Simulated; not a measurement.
## Which magnetic order does Fe (Im-3m) prefer in this cell?

```
CELL_PARAMETERS angstrom
0.00000 2.88600 0.00000
0.00000 0.00000 2.88600
2.88600 0.00000 0.00000
ATOMIC_POSITIONS crystal
Fe 0.00000 0.00000 0.00000
Fe 0.50000 0.50000 0.50000
```

The source of the geometry is a structure as deposited in COD (the entry's cell lengths or inner coordinates differ somewhat from later room-temperature determinations), repeated to hold the magnetic orders; atoms and cell stay fixed.

The runs share r²SCAN, 9×9×9 k mesh, Fermi–Dirac smearing of 0.05 eV. PAW means the program on its default frozen-core files; LAPW is all-electron LAPW. Site moments are integrated in spheres about the atoms, whose radii differ between the methods. Start moments of the first PAW run (μB): Fe1 3, Fe2 3.

Energies count from the run that starts all moments parallel. Patterns list the atoms that start with 0.5 μB or more.

| start | ΔF PAW (meV/atom) | ΔF LAPW (meV/atom) | largest moment, PAW (μB) | M, PAW (μB/cell) | order at the end, PAW | P, PAW (GPa) |
| --- | --- | --- | --- | --- | --- | --- |
| Fe1↑, Fe2↑ | 0.0 | 0.0 | 2.81 | 5.29 | kept | -4.4 |
| Fe1↑, Fe2↓ | +718.4 | +720.3 | ? | 0.00 | kept | 5.5 |
| no spin polarisation | ? | – | 0.00 | 0.00 | – | -34.4 |

Q: Give the missing entry: row "Fe1↑, Fe2↓", column "largest moment, PAW (μB)".

A: 2.86.

Q: Fill in "ΔF PAW (meV/atom)" for the row "no spin polarisation".

A: +1284.5.

Q: Map the PAW energies of the orders that kept their pattern on E = −Σ J s_i s_j over ordered pairs, with couplings only between Fe atoms 2.50 Å apart. What J follows?

A: Per Fe atom, ΔE = Σ J·(n_parallel state − n_order), where n is the mean of Σ s_i s_j over a shell: Fe1↑, Fe2↓ has ΔE = +718.4 meV and Δn = 16.0. This gives J(2.50 Å) = +44.90 meV, which fits exactly since there are as many orders as couplings. All other shells are lumped into these numbers, so they are effective couplings.

The lowest of these ends as follows. Site moments (μB): Fe1 2.81, Fe2 2.81. Cell moment 5.29 μB. Orders of other supercells weren't tried and can lie lower.

The PAW files were made with PBE; the program remakes their cores once for the run's functional and then keeps them frozen. This cell lies far from its zero-pressure volume, so the numbers describe the cell as given rather than the relaxed compound. The runs typed with the search for lower states off end where their start leads. r²SCAN is known to give itinerant transition metals moments and polarisation energies that are too large. None of this fixes the real material's magnetic order: only patterns that fit the cell were computed, at zero temperature, with a functional that can overstate moments.

Cost: 5 timed runs behind this (inputs of 2 atoms) needed 5.4 s to 1.7 min of wall time each (median 17 s), on one thread of Arm Neoverse N1. Launch command: `dft run input.yaml --threads 1 --pin off --max-ram 3072MiB --backend cpu --events-out ev --progress --plain --runs-dir out`. The hosts were shared, and the program was a development build.
